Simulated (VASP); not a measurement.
Here is a VASP 6.6.1 calculation.

The input INCAR:

```
PREC = Accurate
ENCUT = 520
EDIFF = 1E-6
ISMEAR = 0
SIGMA = 0.05
LREAL = False
LASPH = True
NELM = 100
ALGO = Normal
ISIF = 2
LWAVE = False
LCHARG = True
GGA = PE
LELF = True
LVHAR = True
NBANDS = 29
```

The input KPOINTS:

```
Automatic mesh
0
Gamma
  4 4 4
```

File POSCAR:

```
Zr2O3
1.0
    0.0000000000      5.0700000000      5.0700000000
    2.5350000000      0.0000000000      2.5350000000
    2.5350000000      2.5350000000      0.0000000000
Zr O
2 3
Direct
    0.0414439842      0.0017901381      0.0018047337
    0.5305372781     -0.0362485207     -0.0363502959
    0.3859555227      0.7460143984      0.7460779093
    0.6355778107      0.2509631164      0.2509635108
    0.9064855030      0.5374806706      0.5375043393
```

Potentials or basis: VASP PAW PBE potentials, release 64 (Zr_sv, O).

The run is started by

```sh
$ cat potpaw_PBE.64/Zr_sv/POTCAR potpaw_PBE.64/O/POTCAR > POTCAR
$ mpirun -np 1 vasp_std > vasp.out
```

(1) Estimate the band gap on the k mesh.

(2) What does it give for the pressure?

## Answers

(1) none (metal or under the smearing width).

(2) 8.5 GPa.

Caveat: the k mesh is coarse (spacing up to 0.54 Å⁻¹), so the values aren't converged.

Cost: the PBE single point behind this (5 atoms in its input) took 79 s of wall time on one MPI rank of Intel Xeon 6975P-C (Granite Rapids). The host was shared with other jobs, which can slow a run.
